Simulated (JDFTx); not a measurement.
Runs of JDFTx 1.7.0 (patched build) on SiF4. The typed cell holds 5 atoms: a = 4.656 Å, b = 4.670 Å, c = 4.642 Å, α = 109.41°, β = 110.07°, γ = 108.49°. 

| level | gap on the mesh (eV) | pressure (GPa) | largest force (eV/Å) |
| --- | --- | --- | --- |
| LDA | 6.49 | 0.9 | 5.80 |
| RPBE | (a) | 3.9 | 5.73 |
| BLYP | 6.94 | 3.0 | 5.71 |
| AM05 | 6.86 | 3.1 | (c) |
| PBEsol | 6.76 | (b) | 5.79 |

Alike in all rows: task single point; potentials or basis SG15-PBE-1.2 with smoothed tails; no spin polarisation; cell as given; k mesh 3 × 3 × 3; cutoff (eV) 1361; smearing fermi-dirac 0.05 eV; the mesh is coarse, so values aren't converged.

**Question.** Estimate the missing entries.

**Answer.** (a) 7.03; (b) 2.2; (c) 5.81.

Caveats: all runs use coarse meshes; the cores of the potentials overlap; the potentials were made for another functional, which shifts forces and pressure; an odd mesh through Γ misses points on the zone boundary, where band edges often lie; forces may be off by hundredths of an eV/Å (some runs).

Runs at the PBE level aren't shown here.

Wall times with 5 atoms in the input: RPBE single point, 4.6 min; AM05 single point, 4.7 min; BLYP single point, 4.9 min; PBEsol single point, 5.3 min; LDA single point, 5.6 min. They ran on one thread of Intel Xeon Platinum 8259CL (Skylake/Cascade Lake). This isn't a like-for-like benchmark. The hosts were shared with other jobs, which can slow a run.
